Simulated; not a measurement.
A plane-wave DFT run (scalar-relativistic PAW potentials unless the input names others): input and command.

```yaml
crystal:
  lattice:
    - [-2.8751708015, 2.8751708015, 3.4630293696]
    - [2.8751708015, -2.8751708015, 3.4630293696]
    - [2.8751708015, 2.8751708015, -3.4630293696]
  atoms:
    - { symbol: K, position: [0.25, 0.25, 0.0] }
    - { symbol: K, position: [0.75, 0.75, 0.0] }
    - { symbol: H, position: [0.5, 0.0, 0.5] }
    - { symbol: H, position: [0.0, 0.5, 0.5] }
    - { symbol: F, position: [0.6413925318, 0.1413925318, 0.7827850636] }
    - { symbol: F, position: [0.1413925318, 0.3586074682, 0.5] }
    - { symbol: F, position: [0.3586074682, 0.8586074682, 0.2172149364] }
    - { symbol: F, position: [0.8586074682, 0.6413925318, 0.5] }
basis:
  ecutwfc: "400 eV"
kpoints:
  mp_grid: { grid: [6, 6, 6] }
hamiltonian:
  xc: pbe
scf:
  occupations: { method: gaussian, width: 0.02 }
output:
  forces: true
  eigenvalues: true
  stress: true
```

```bash
dft run input.yaml --threads 4 --pin off --max-ram 9216MiB --backend cpu --events-out ev --progress --plain --runs-dir out
```

Abridged log:
```
Warning: basis.ecutwfc = 400 eV is below the records' recommended 420 eV, and the density's cutoff is lower with it unless basis.ecutrho_ratio is high enough to keep the records' density cutoff: compare with a run at a higher cutoff
Basis set: ecut = 400 eV, 2083 PW (Γ), exchange–correlation on 72×72×72 points (8 copies of the dense FFT grid, shifted against one another)
Bands: 32, of which v1, the nominal top of the filled ones, is band 24 counted from 1 (23 counted from 0)
Symmetry: 16 space group operations
k-points: 30 of 216
SCF iter   1: F=—  HF=-6347.874959 eV  |F-HF|=—  |Δ(HF+E_count)|=         —  Δρ=1.21e-3  dr2=5.64e-4  ethr=1.77e-3  ⟨swp⟩=7.2  Hψ=4893  notcnv=0  defer=3
SCF iter   2: F=—  HF=-6347.876053 eV  |F-HF|=—  |Δ(HF+E_count)|=   1.09e-3  Δρ=6.62e-4  dr2=1.46e-4  ethr=1.18e-6  ⟨swp⟩=2.7  Hψ=2152  notcnv=0  defer=73
SCF iter   3: F=—  HF=-6347.876586 eV  |F-HF|=—  |Δ(HF+E_count)|=   5.33e-4  Δρ=3.18e-4  dr2=7.67e-5  ethr=3.05e-7  ⟨swp⟩=2.0  Hψ=1683  notcnv=0  defer=44
automatic band count: iteration 3 solves 31 bands in place of 32: the levels show a gap, and the empty bands left out lie too high to hold charge; the band table lists the bands solved (type scf.n_extra_bands for more)
SCF iter   4: F=—  HF=-6347.876598 eV  |F-HF|=—  |Δ(HF+E_count)|=   1.20e-5  Δρ=6.02e-5  dr2=3.67e-6  ethr=1.60e-7  ⟨swp⟩=2.0  Hψ=1243  notcnv=0  defer=44
SCF iter   5: F=—  HF=-6347.876598 eV  |F-HF|=—  |Δ(HF+E_count)|=   2.57e-8  Δρ=2.26e-5  dr2=3.40e-7  ethr=7.66e-9  ⟨swp⟩=2.0  Hψ=1518  notcnv=0  defer=44
SCF iter   6: F=-6347.876598 eV  HF=-6347.876598 eV  |F-HF|=2.88e-8  |Δ(HF+E_count)|=   9.33e-8  Δρ=8.95e-6  dr2=5.55e-8  ethr=2.08e-10  ⟨swp⟩=9.1  Hψ=4150  notcnv=0
SCF 1 converged in 6 iterations: F = -6347.876598 eV  dr2 = 5.55e-8
SCF converged after 6 iterations
Free energy (F): -6347.876598 eV
Harris-Foulkes:  -6347.876598 eV  (|F-HF|=2.88e-8)
Internal energy: -6347.876598 eV  (E = F + TS)
E sigma→0 (E₀):  -6347.876598 eV
Fermi energy:    3.073037 eV
--- Forces (eV/Å), atoms counted from 1 ---
  atom   1  K      0.00000000     0.00000000     0.00000000
  atom   2  K      0.00000000     0.00000000     0.00000000
  atom   3  H      0.00000000     0.00000000     0.00000000
  atom   4  H      0.00000000     0.00000000     0.00000000
  atom   5  F      0.00280636     0.00280636     0.00000000
  atom   6  F     -0.00280636     0.00280636     0.00000000
  atom   7  F     -0.00280636    -0.00280636     0.00000000
  atom   8  F      0.00280636    -0.00280636     0.00000000
--- Stress (GPa, compression-positive) ---
        0.010758       0.000000       0.000000
        0.000000       0.010758       0.000000
        0.000000       0.000000       0.015498
  P = ⅓ Tr σ = 0.0123 GPa (0.123 kbar)
```

Apart from outputs, empty bands and the relaxation, which only the reference makes, the input differs from a reference run on usual settings in basis.ecutwfc: 420 → "400 eV". The reference, at the same geometry, ended its own course with pressure 0.01 GPa, largest force 0.000 eV/Å, gap on the mesh 6.90 eV. This run converged in 6 SCF iterations with an energy at zero smearing 4.60 meV/atom above the reference's, pressure 0.01 GPa, largest force 0.004 eV/Å, gap on the mesh 6.90 eV. Its cutoff is looser than usual, and the result moved.

The run took 1.1 s on 4 threads of Intel(R) Xeon(R) Platinum 8375C CPU @ 2.90GHz (Ice Lake), on a shared host, peak memory 0.56 GiB.